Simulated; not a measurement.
The cell is COD entry 9008860, as deposited and not checked against the literature; nothing was relaxed.

An input for AlN and the output that it gave: DFT, PBE, all-electron PAW with datasets made for the crystal, scalar-relativistic.

```yaml
crystal:
  lattice:
    - [3.1110021516, 0.0, 0.0]
    - [-1.5555010758, 2.6942068945, 0.0]
    - [0.0, 0.0, 4.978]
  atoms:
    - { symbol: Al, position: [0.3333333333, 0.6666666667, 0.0] }
    - { symbol: Al, position: [0.6666666667, 0.3333333333, 0.5] }
    - { symbol: "N", position: [0.3333333333, 0.6666666667, 0.385] }
    - { symbol: "N", position: [0.6666666667, 0.3333333333, 0.885] }
kpoints:
  mp_grid: { grid: [10, 10, 6] }
  band_path:
    path:
      - [0.0, 0.0, 0.0]
      - [0.5, 0.0, 0.0]
      - [0.3333333333, 0.3333333333, 0.0]
      - [0.0, 0.0, 0.0]
      - [0.0, 0.0, 0.5]
      - [0.5, 0.0, 0.5]
      - [0.3333333333, 0.3333333333, 0.5]
      - [0.0, 0.0, 0.5]
      - [0.5, 0.0, 0.5]
    npoints: 8
scf:
  occupations: { method: fermi_dirac, width: 0.03 }
hamiltonian:
  xc: pbe
  pseudopotentials: { kind: all_electron, datasets: crystal }
output:
  forces: true
  stress: true
  eigenvalues: true
  efg: { contact_densities: true }
```

Output:

```
hamiltonian.pseudopotentials.datasets: crystal makes datasets for this crystal and solves the spheres of its atoms anew in each pass: cutoff 360.0 eV, the density's 1800.0 eV; for an error of 0.50 meV an atom under PBE, 2.0 meV for the cell; an energy difference from a run of another recipe may be off by several times the error for the cell, under r2SCAN by more, where some 0.1 meV an atom stays at smaller errors; N in spheres of 1.000 Å, 5 of its electrons in bands; Al in spheres of 0.878 Å, 3 of its electrons in bands, 8 on its site; only band paths and densities of states list, in semicore columns, the levels of the semicore shells that are solved separately: 2s of Al, 2p of Al
Engine: dft
Pseudopotentials: kind: all_electron
Pseudopotential: Al, paw, valence charge 11, recommended cutoff 360 eV (normal), Koelling and Harmon's equation, gaussian nucleus
Pseudopotential: N, paw, valence charge 5, recommended cutoff 360 eV (normal), Koelling and Harmon's equation, gaussian nucleus
Functional definition: PBE
  parameter kappa = 0.804
  parameter beta = 0.06672455060314922
  exchange = pbe_x(kappa = kappa, mu = beta*pi^2/3)
  correlation = pbe_c(beta = beta)
Crystal: 4 atoms, lattice volume = 41.724 Å³
Basis set: ecut = 360 eV, 639 PW (Γ), exchange–correlation on 48×48×72 points (8 copies of the dense FFT grid, shifted against one another)
Bands: 12, of which v1, the nominal top of the filled ones, is band 8 counted from 1 (7 counted from 0)
Symmetry: 12 space group operations
Space group: P63mc (ITA 186), of the structure as read, at distance tolerance 3.5e-5 Å
k-points: 56 of 600 (time reversal used)
Non-local potential: Al, projectors of the file, l = 0: 1, l = 1: 1
Non-local potential: N, projectors of the file, l = 0: 1, l = 1: 2
PAW form: soft (Blöchl's): semilocal exchange-correlation on the pseudo side does not see the compensation charge
PAW one-centre angular grid: Al, 110 points (default); XC on its mesh's 1855 points in the sphere
PAW one-centre angular grid: N, 110 points (default); XC on its mesh's 1957 points in the sphere
Initial density: superposition of atomic densities (neutral atoms: chi_scale 0, normalization atom)
Initial wavefunctions: pseudopotential atomic-orbital guess
Functional: x = pbe(κ = 0.804, μ = 0.2195149727645171), c = pbe(β = 0.06672455060314922)
iter 1 solved again at ethr=1.00e-1 eV; its pass at ethr=1.00e-1 eV (dr2=1.65e1 eV) is discarded
SCF iter   1: F=—  HF=-16205.193942 eV  |F-HF|=—  |Δ(HF+E_count)|=         —  Δρ=1.86e-1  dr2=1.64e1  ethr=1.00e-1  ⟨swp⟩=2.0  Hψ=4104  notcnv=0
preconditioner: auto → none  [insulator: Δε(μ)=5.705 eV  Ē_g=14.626 eV  σ=0.030 eV  W_gap=1.00  n_scr=2 (ndim 8)  ℏωp=23.0 eV  f_vac=0.000  D(μ)=0.00/eV (n_scr^D=0)  ε∞_Penn≈3.5]
SCF iter   2: F=—  HF=-16201.360142 eV  |F-HF|=—  |Δ(HF+E_count)|=    3.83e0  Δρ=8.96e-2  dr2=2.05e0  ethr=1.00e-1  ⟨swp⟩=3.4  Hψ=1962  notcnv=0
iter 3 solved again at ethr=7.42e-4 eV; its pass at ethr=1.28e-2 eV (dr2=1.19e-1 eV) is discarded
SCF iter   3: F=—  HF=-16200.781581 eV  |F-HF|=—  |Δ(HF+E_count)|=   5.79e-1  Δρ=2.27e-2  dr2=1.17e-1  ethr=7.42e-4  ⟨swp⟩=2.3  Hψ=3112  notcnv=0  defer=4
SCF iter   4: F=—  HF=-16200.805139 eV  |F-HF|=—  |Δ(HF+E_count)|=   2.36e-2  Δρ=3.23e-3  dr2=3.42e-3  ethr=7.34e-4  ⟨swp⟩=2.0  Hψ=1346  notcnv=0  defer=2
SCF iter   5: F=—  HF=-16200.805589 eV  |F-HF|=—  |Δ(HF+E_count)|=   4.50e-4  Δρ=4.47e-4  dr2=5.51e-5  ethr=2.14e-5  ⟨swp⟩=3.4  Hψ=2134  notcnv=0  defer=3
SCF iter   6: F=—  HF=-16200.805662 eV  |F-HF|=—  |Δ(HF+E_count)|=   7.33e-5  Δρ=1.09e-4  dr2=1.66e-6  ethr=3.45e-7  ⟨swp⟩=3.0  Hψ=1580  notcnv=0
SCF iter   7: F=—  HF=-16200.805667 eV  |F-HF|=—  |Δ(HF+E_count)|=   4.89e-6  Δρ=2.62e-5  dr2=1.48e-7  ethr=1.03e-8  ⟨swp⟩=3.0  Hψ=1577  notcnv=0
SCF iter   8: F=-16200.805667 eV  HF=-16200.805667 eV  |F-HF|=9.43e-9  |Δ(HF+E_count)|=   3.42e-8  Δρ=6.74e-6  dr2=1.13e-8  ethr=9.25e-10  ⟨swp⟩=2.0  Hψ=1121  notcnv=0
SCF 1 converged in 8 iterations: F = -16200.805664 eV  dr2 = 1.13e-8
  Residual-converged pass: ⟨swp⟩=3.1  Hψ=1548  notcnv=0  max |occ|·‖R‖ = 6.6e-6 eV (tolerance 6.7e-6 eV)  dr2=1.02e-8  dr2_onsite=6.04e-9  max |Δocc| = 0.0e0
  greatest PAW one-centre occupation: 0.709 electrons in one spin orbital (limit 2), on the N atom at site 3 (counted from 0), in its partial waves of l = 0
NSCF: frozen V_eff on 65 k-points
SCF converged after 8 iterations
Free energy (F): -16200.805664 eV
Harris-Foulkes:  -16200.805664 eV  (|F-HF|=9.43e-9)
Internal energy: -16200.805664 eV  (E = F + TS)
E sigma→0 (E₀):  -16200.805664 eV
Past the cutoff: the bands carry plane waves up to 1.75 times it, of which those up to 1.5 times it add -0.000172 eV an atom, each by itself; the spheres take 0.000148 eV an atom off the energy for waves past 1.75 times it
By the cutoff:   a pressure is off by up to 0.008 GPa (1.2 times the spheres' own share and the shells' term, over an atom's volume, and 0.004 GPa: a bound that held against runs at twice the plane waves)
Past the cutoffs: a stress includes 0.0057 GPa for waves and charges beyond them, in addition to the slope of what the spheres take
In the spheres:  the bands' charges fall short by 7.8e-7 e at most (sound up to 1e-3), those of shells solved beside the bands by 3.3e-7 e (sound up to 5e-4)
Fermi energy:    10.839349 eV
--- Per-component energies (eV) ---
  The terms above E_closure are by the made datasets' own strengths, without shells solved beside the bands.
--- Forces (eV/Å), atoms counted from 1 ---
  atom   1  Al     0.00000000    -0.00000000     0.18125975
  atom   2  Al     0.00000000     0.00000000     0.18125975
  atom   3  N      0.00000000    -0.00000000    -0.18126942
  atom   4  N      0.00000000     0.00000000    -0.18126942
  max |Σ_I F_I| component: 1.93e-5 eV/Å
--- Stress (GPa, compression-positive) ---
        4.563733       0.000000      -0.000000
       -0.000000       4.563733       0.000000
        0.000000       0.000000       2.717480
  P = ⅓ Tr σ = 3.9483 GPa (39.483 kbar)
  It holds what live shells' own plane waves past their cutoff add
--- PAW observables at the nuclei: V_zz in 10²¹ V/m², potentials from the cell's mean, atoms counted from 1 ---
  atom   1  Al V_zz =    +0.844296   η = 0.0000   by run symmetry: allowed
            electrostatic potential = -1231.086743 V   contact ρ = 10087.640441 e/Å³
  atom   2  Al V_zz =    +0.844296   η = 0.0000   by run symmetry: allowed
            electrostatic potential = -1231.086743 V   contact ρ = 10087.640441 e/Å³
  atom   3  N  V_zz =    +0.041101   η = 0.0000   by run symmetry: allowed
            electrostatic potential = -516.740080 V   contact ρ = 1412.886197 e/Å³
  atom   4  N  V_zz =    +0.041101   η = 0.0000   by run symmetry: allowed
            electrostatic potential = -516.740080 V   contact ρ = 1412.886197 e/Å³
--- Band table (eV; the first three rows and the last of 56) ---
  k-point 0: bands = ["-6.5015", "-4.3487", "2.7163", "7.8031", "7.8031", "8.4557", "8.4557", "8.7494", "12.9107", "15.3653"]
  k-point 1: bands = ["-6.3947", "-4.5563", "3.0881", "7.8445", "7.8445", "8.1381", "8.4096", "8.4096", "13.4127", "15.4338"]
  k-point 2: bands = ["-6.0853", "-5.0507", "4.0644", "6.8358", "7.9591", "7.9591", "8.2854", "8.2854", "14.3754", "15.5008"]
  k-point 55: bands = ["-3.9833", "-3.9833", "3.7632", "3.7632", "5.0299", "5.0299", "7.8971", "7.8971", "15.7801", "15.7801"]
```

Time and hardware: the run behind this (4 atoms in its input) needed 15 s of wall time on one thread (processor not recorded). The program was a development build.
